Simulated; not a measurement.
The cell is COD entry 1540314, as deposited and not checked against the literature; nothing was relaxed.

LiPd: DFT, PBE, all-electron LAPW, scalar-relativistic.

Command: `dft run input.yaml --threads 1 --pin off --max-ram 2048MiB --backend cpu --events-out ev --progress --plain --runs-dir out` The run took 89 s on 1 thread of Arm Neoverse N1 (shared host), peak memory 0.46 GiB.

```yaml
crystal:
  lattice:
    - [2.7669990074, 0.0, 0.0]
    - [-1.3834995037, 2.3962914327, 0.0]
    - [0.0, 0.0, 4.149]
  atoms:
    - { symbol: Li, position: [0.6666666667, 0.3333333333, 0.0] }
    - { symbol: Pd, position: [0.0, 0.0, 0.5] }
kpoints:
  mp_grid: { grid: [14, 14, 8] }
  band_path:
    path:
      - [0.0, 0.0, 0.0]
      - [0.5, 0.0, 0.0]
      - [0.3333333333, 0.3333333333, 0.0]
      - [0.0, 0.0, 0.0]
      - [0.0, 0.0, 0.5]
      - [0.5, 0.0, 0.5]
      - [0.3333333333, 0.3333333333, 0.5]
      - [0.0, 0.0, 0.5]
      - [0.5, 0.0, 0.5]
    npoints: 14
scf:
  occupations: { method: fermi_dirac, width: 0.05 }
hamiltonian:
  xc: pbe
  pseudopotentials: { kind: all_electron, lapw: { basis_error: 0.00025 } }
output:
  forces: true
  stress: true
  eigenvalues: true
  fatbands: true
  populations: true
  dos: { projected: true, de: 0.2, e_range: [-14, 8] }
```

Output:

```
Li: projections on atomic orbitals take those of the free atom 1s2 2s1, of charge +0.00 (hamiltonian.pseudopotentials.projection_atoms)
Pd: projections on atomic orbitals take those of the free atom 1s2 2s2 2p6 3s2 3p6 3d10 4s2 4p6 4d10, of charge +0.00 (hamiltonian.pseudopotentials.projection_atoms)
LAPW: plane waves up to 8.910 Å⁻¹, error target 2.5e-4 eV per atom; small_component_spin mean_spin; Li in spheres of 1.235 Å, 3 of its electrons in bands, Dirac shells []; Pd in spheres of 1.383 Å, 28 of its electrons in bands, Dirac shells []
Engine: dft
Pseudopotentials: kind: all_electron
Pseudopotential: Li, LAPW, valence charge 3, Koelling and Harmon's equation, gaussian nucleus
Pseudopotential: Pd, LAPW, valence charge 28, Koelling and Harmon's equation, gaussian nucleus
Functional definition: PBE
  parameter kappa = 0.804
  parameter beta = 0.06672455060314922
  exchange = pbe_x(kappa = kappa, mu = beta*pi^2/3)
  correlation = pbe_c(beta = beta)
Crystal: 2 atoms, lattice volume = 27.510 Å³
Basis set: ecut = 302.45195251596874 eV, 311 PW (Γ), exchange–correlation at level 2
Bands: 20, of which v1, the nominal top of the filled ones, is band 16 counted from 1 (15 counted from 0)
Symmetry: 12 space group operations
Space group: P-6m2 (ITA 187), of the structure as read, at distance tolerance 3.0e-5 Å
k-points: 120 of 1568 (time reversal used)
Non-local potential: Li, projectors of the file, none
Non-local potential: Pd, projectors of the file, none
Initial density: superposition of atomic densities (chi_scale 0.1, normalization cell, long waves kept (reshape's long-wave potential 0.00 eV rms))
Initial wavefunctions: plane waves of lowest kinetic energy (no species holds an atomic orbital)
Functional: x = pbe(κ = 0.804, μ = 0.2195149727645171), c = pbe(β = 0.06672455060314922)
iter 1 solved again at ethr=1.57e-2 eV; its pass at ethr=1.00e-1 eV (dr2=4.86e0 eV) is discarded
SCF iter   1: F=—  HF=-137514.828607 eV  |F-HF|=—  |Δ(HF+E_count)|=         —  Δρ=8.70e-2  dr2=4.86e0  ethr=1.57e-2  ⟨swp⟩=2.0  Hψ=15275  notcnv=0
preconditioner: auto → none  [metal: Δε(μ)=0.111 eV  Ē_g=8.977 eV  σ=0.050 eV  W_gap=0.50  n_scr=8 (ndim 8)  ℏωp=23.5 eV  f_vac=0.000  D(μ)=0.52/eV (n_scr^D=2)  sad-step TF]
SCF iter   2: F=—  HF=-137514.650407 eV  |F-HF|=—  |Δ(HF+E_count)|=   1.78e-1  Δρ=3.89e-2  dr2=8.05e-1  ethr=1.57e-2  ⟨swp⟩=3.0  Hψ=6769  notcnv=0
iter 3 solved again at ethr=2.43e-4 eV; its pass at ethr=2.60e-3 eV (dr2=7.53e-2 eV) is discarded
SCF iter   3: F=—  HF=-137512.306221 eV  |F-HF|=—  |Δ(HF+E_count)|=    2.34e0  Δρ=8.98e-3  dr2=7.54e-2  ethr=2.43e-4  ⟨swp⟩=2.0  Hψ=11662  notcnv=0
SCF iter   4: F=—  HF=-137512.249867 eV  |F-HF|=—  |Δ(HF+E_count)|=         —  Δρ=4.41e-3  dr2=6.55e-3  ethr=2.43e-4  ⟨swp⟩=2.1  Hψ=7099  notcnv=0
the basis was enlarged: its passes take 804.0 KiB over the memory plan, 1 of 1 planned eigensolver slots
SCF iter   5: F=—  HF=-137512.248727 eV  |F-HF|=—  |Δ(HF+E_count)|=   1.14e-3  Δρ=5.59e-4  dr2=1.98e-4  ethr=2.11e-5  ⟨swp⟩=2.1  Hψ=6813  notcnv=0
SCF iter   6: F=—  HF=-137512.248605 eV  |F-HF|=—  |Δ(HF+E_count)|=   1.22e-4  Δρ=1.61e-4  dr2=1.62e-5  ethr=6.39e-7  ⟨swp⟩=2.1  Hψ=6576  notcnv=0
SCF iter   7: F=—  HF=-137512.248601 eV  |F-HF|=—  |Δ(HF+E_count)|=   4.00e-6  Δρ=6.38e-5  dr2=3.04e-6  ethr=5.22e-8  ⟨swp⟩=2.0  Hψ=6565  notcnv=0
SCF iter   8: F=—  HF=-137512.248600 eV  |F-HF|=—  |Δ(HF+E_count)|=   1.19e-6  Δρ=1.39e-5  dr2=1.68e-7  ethr=9.81e-9  ⟨swp⟩=2.0  Hψ=6564  notcnv=0
SCF iter   9: F=-137512.248600 eV  HF=-137512.248600 eV  |F-HF|=3.26e-9  |Δ(HF+E_count)|=   5.40e-8  Δρ=1.77e-6  dr2=2.66e-9  ethr=5.43e-10  ⟨swp⟩=2.0  Hψ=6564  notcnv=0
SCF 1 converged in 9 iterations: F = -137512.248600 eV  dr2 = 2.66e-9
NSCF: frozen V_eff on 113 k-points
SCF converged after 9 iterations
Free energy (F): -137512.248600 eV
Harris-Foulkes:  -137512.248600 eV  (|F-HF|=3.26e-9)
Internal energy: -137512.245355 eV  (E = F + TS)
E sigma→0 (E₀):  -137512.246977 eV
Entropy (-TS):   -0.003245 eV (-1.622 meV/atom)
Fermi energy:    12.681545 eV
--- Per-component energies (eV) ---
  E_band       = -3436.577092
  E_kinetic    = 143501.440767
  E_xc         = -3974.782456
  E_electrostatic = -277038.903666  (all electrons and nuclei)
  E_smearing   = -0.003245  (= −TS)
  E_closure    = 0.000000  (closes the sum)
  E_atoms      = -137505.746714  (free atoms, spherical and without spin; not in F)
  Σ components = -137512.248600   (vs F -137512.248600, Δ=0.00e0)
  Basis errors (estimates in eV, not in F): energy 4.2e-5 per atom: plane waves 2.9e-5 (1.5e-5 summed), levels above the bands 5.1e-102, relativity 3.2e-9, radial functions 1.4e-5, core shells 4.6e-8; eigenvalues (radial functions only) 6.3e-7; not estimated: angular momenta, meshes, grids; target (lapw.basis_error) 2.5e-4; muffin-tin radii Li 1.235 Å, Pd 1.383 Å
--- Forces (eV/Å), atoms counted from 1 ---
  atom   1  Li     0.00000000    -0.00000000     0.00000000
  atom   2  Pd     0.00000000     0.00000000     0.00000000
  max |Σ_I F_I| component: 9.25e-18 eV/Å
--- Stress (GPa, compression-positive) ---
        2.754456       0.000000       0.000000
        0.000000       2.754456       0.000000
        0.000000       0.000000       1.439955
  P = ⅓ Tr σ = 2.3163 GPa (23.163 kbar)
--- Band table (eV; the first three rows and the last of 120) ---
  k-point 0: bands = ["-311.6528", "-311.6312", "-311.6312", "-311.6256", "-311.6256", "-71.3816", "-37.1009", "-36.9654", "-36.9654", "-32.9370", "6.7787", "8.8024", "10.1379", "10.1379", "11.6280", "11.6280", "13.9044", "20.3080", "29.1358", "29.1358"]
  k-point 1: bands = ["-311.6528", "-311.6312", "-311.6312", "-311.6256", "-311.6256", "-71.3816", "-37.1015", "-36.9654", "-36.9654", "-32.9363", "6.8393", "8.8681", "10.1399", "10.1399", "11.6206", "11.6206", "13.4394", "20.9572", "29.1493", "29.1493"]
  k-point 2: bands = ["-311.6528", "-311.6312", "-311.6312", "-311.6256", "-311.6256", "-71.3816", "-37.1031", "-36.9654", "-36.9654", "-32.9345", "6.9854", "9.0933", "10.1448", "10.1448", "11.6027", "11.6027", "12.4209", "22.5201", "29.1474", "29.1474"]
  k-point 119: bands = ["-311.6528", "-311.6312", "-311.6312", "-311.6256", "-311.6256", "-71.3436", "-37.1953", "-37.1506", "-37.0581", "-32.8939", "9.3176", "9.5938", "9.8702", "10.2793", "11.0622", "15.5612", "18.3184", "18.3666", "19.6803", "21.0327"]
--- Löwdin populations: 2 sites ---
  site symbol       q [e]
     0     Li      2.9335
     1     Pd     45.5836
  spilling = 0.009855 (of n_electrons = 49.000000)
```

populations.tsv:

```
# site	symbol	l	j	q
# orbitals = lowdin
# n_electrons = 49.000000
# spilling = 0.009855
# projection_atom_Li: 1s2 2s1
# projection_atom_Pd: 1s2 2s2 2p6 3s2 3p6 3d10 4s2 4p6 4d10
0	Li	0_1S	-	1.987643
0	Li	0_2S	-	0.945886
1	Pd	0_1S	-	2.000000
1	Pd	0_2S	-	1.999988
1	Pd	0_3S	-	1.999817
1	Pd	0_4S	-	1.997293
1	Pd	1_2P	-	6.000000
1	Pd	1_3P	-	5.999978
1	Pd	1_4P	-	5.997144
1	Pd	2_3D	-	9.999999
1	Pd	2_4D	-	9.589374
```

Spin polarisation is left out, and whether a magnetic state lies lower isn't shown here.
